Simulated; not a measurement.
## Y4Sb3, one structure, two calculations

Cell: a Materials Project structure (computed, not necessarily an observed phase), atoms as given.

Space group I-43d (No. 220); a = 9.2037 Å.

```
site  Wyckoff  site symmetry       x       y       z
   Y      16c            .3.  0.1782  0.8218  0.3218
  Sb      12b           -4..  0.3750  0.5000  0.7500
```

One atom of each set is listed; the run and its k-mesh use a cell of 14 atoms with edges of 7.97, 7.97, 7.97 Å.

First run. All values are calculated (DFT, PBE, plane waves and PAW, scalar-relativistic, 420 eV cutoff, Γ-centred 5×5×5 k-points, Fermi–Dirac smearing 0.05 eV), not measured.

```json
{"site": "Y", "V_zz (10²¹ V/m²)": "-0.69", "η": "0.00"}
{"site": "Sb", "V_zz (10²¹ V/m²)": "8.55", "η": "0.00"}
```

Second run. The same atoms and settings, except that the functional is r2SCAN and the cutoff is 500 eV.

Problem. What does the second run give?

Solution. 

```tsv
site	V_zz	η	change of V_zz
Y	-0.87	0.00	-0.18
Sb	8.15	0.00	-0.40
```

The largest change of V_zz is on Sb, from 8.55 to 8.15. In per cent, |V_zz| changes by -5 on Sb (all sites that start above 2).

The run finds no gap above 0.1 eV (a metal, or nearly one), so the gradients can move by 10 % or more with the k-mesh. Without spin–orbit coupling (the program notes it for Sb and Y) the gradients can shift by some per cent, and by up to a factor of two, as the program warns. With these PAW files V_zz is typically within 2 to 3 % of all-electron values, but misses above 10 % occur on Sb.

Of two timed runs behind this (inputs of 14 atoms), the shorter took 60 s of wall time and the longer 1.8 min, on one thread of Arm Neoverse V2. Launch command: `dft run input.yaml --threads 1 --pin off --max-ram 2560MiB --backend cpu --events-out ev --progress --plain --runs-dir out`. The hosts were shared with other jobs. The program was a development build.
